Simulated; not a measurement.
**Which element took the place of S in LaCuS2?**

```
CELL_PARAMETERS angstrom
6.67932 0.00000 0.00000
0.00000 7.37746 0.00000
-1.06154 0.00000 6.90815
ATOMIC_POSITIONS crystal
La 0.80688 0.05472 0.19758
La 0.19312 0.55472 0.30242
La 0.19312 0.94528 0.80242
La 0.80688 0.44528 0.69758
S 0.41470 0.61840 0.71940
S 0.58530 0.11840 0.78060
S 0.58530 0.38160 0.28060
S 0.41470 0.88160 0.21940
Cu 0.41120 0.15223 0.43420
Cu 0.58880 0.65223 0.06580
Cu 0.58880 0.84777 0.56580
Cu 0.41120 0.34777 0.93420
S 0.08730 0.22810 0.50150
S 0.91270 0.72810 0.99850
S 0.91270 0.77190 0.49850
S 0.08730 0.27190 0.00150
```

Method: r2SCAN, PAW datasets, plane waves to 500 eV, 4×4×4 Γ-centred mesh, gaussian occupations of width 0.060 eV. Spin: none. Single points at fixed atoms.

Every S was replaced by another element on the same fractional sites, and the cell was resized from 21.28 to 24.16 Å³ an atom (4×4×4 Γ-centred mesh, fermi-dirac occupations of width 0.053 eV).

The runs give:

```json
{"quantity": "gap on the mesh (eV)", "LaCuS2": "1.55", "the new compound": "1.24"}
{"quantity": "pressure (GPa)", "LaCuS2": "-2.3", "the new compound": "-2.2"}
{"quantity": "formation energy (eV/atom)", "LaCuS2": "-1.685", "the new compound": "-1.532"}
```

Mean Bader charges in e: the swapped site -1.18 → -1.11; La +1.91 → +1.85, Cu +0.46 → +0.37.

Problem. Which of these is the best guess for the element put in?
A. O
B. Ge
C. Se
D. Br

Solution. C. The compound is LaCuSe₂. Its Se site carries -1.11 e; Se has 6 outer electrons, a Pauling electronegativity of 2.55 and a covalent radius of 1.20 Å, against 6, 2.58 and 1.05 Å for S. O has 6, 3.44 and 0.66 Å; Br has 7, 2.96 and 1.20 Å; Ge has 4, 2.01 and 1.20 Å. Charge, size and the count of electrons narrow the choice, and this is the element that was used.

Origins: LaCuS2, a database entry at a slightly scaled volume; LaCuSe2, a known structure type with other elements put in, at an estimated volume. An invented cell need not be a known compound.

Caveats: atoms and cells are not relaxed; pressure is positive in compression; a dash marks a value that doesn't apply or isn't given.

Run times: of two timed runs behind this (inputs of 16 atoms), the shorter took 4.2 min of wall time and the longer 4.7 min, on one thread (processor not recorded). The program was a development build.
